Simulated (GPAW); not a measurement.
Ru:

```xyz
2
Lattice="2.7058 0.0000 0.0000 -1.3529 2.3433 0.0000 0.0000 0.0000 4.2819" Properties=species:S:1:pos:R:3 pbc="T T T"
Ru    1.3529    0.7811    3.2114
Ru    0.0000    1.5622    1.0705
```

- Program: GPAW 26.7.0
- Task: relaxation of cell and atoms
- Functional: RPBE
- Dispersion: D3(BJ)
- Potentials or basis: the program's PAW data sets (release 1.2.1) made for this functional
- Cutoff: 600 eV
- Basis: pw
- k mesh: 11 × 11 × 6
- Occupations: fermi-dirac, width 0.05 eV
- Spin: no spin polarisation

At the start: pressure -32.6 GPa; volume 13.57 Å³/atom.

Question: How do energy, volume and symmetry change on relaxing?

Answer: Over 16 steps the energy falls by 134.6 meV/atom and the volume is 12.35 Å³/atom (-9.0 %); space group P6_3/mmc (No. 194, to 0.05 Å).

Step by step:
```
step  energy change (eV)  largest force (eV/Å)  pressure (GPa)  volume (Å³)
   1              0.0000                0.0001          -32.58        27.15
   2             -0.1816                0.0000          -20.09        26.05
   3             -0.2626                0.0001            5.68        24.39
   4             -0.2641                0.0001            4.94        24.43
   5             -0.2663                0.0000            3.58        24.50
   6             -0.2682                0.0000            1.78        24.60
   7             -0.2691                0.0000           -0.19        24.71
   8             -0.2691                0.0000           -0.19        24.71
   9             -0.2691                0.0000           -0.18        24.71
  10             -0.2691                0.0000           -0.16        24.71
  11             -0.2692                0.0000           -0.14        24.71
  12             -0.2692                0.0000           -0.12        24.71
  13             -0.2692                0.0000           -0.09        24.71
  14             -0.2692                0.0000           -0.06        24.70
  15             -0.2692                0.0000           -0.03        24.70
  16             -0.2692                0.0000            0.01        24.70
```

Final structure:
```xyz
2
Lattice="2.6170 0.0000 0.0000 -1.3085 2.2664 0.0000 0.0000 0.0000 4.1645" Properties=species:S:1:pos:R:3 pbc="T T T"
Ru    1.3085    0.7555    3.1234
Ru    0.0000    1.5109    1.0411
```

Caveat: the real-space grid changes only in steps as the cell moves; pairwise dispersion overbinds metals, which lowers pressure and volume.

The RPBE+D3(BJ) cell relaxation behind this (2 atoms in its input) needed 5.7 min of wall time on one thread of Arm Neoverse V1. The host was shared with other jobs, which can slow a run.
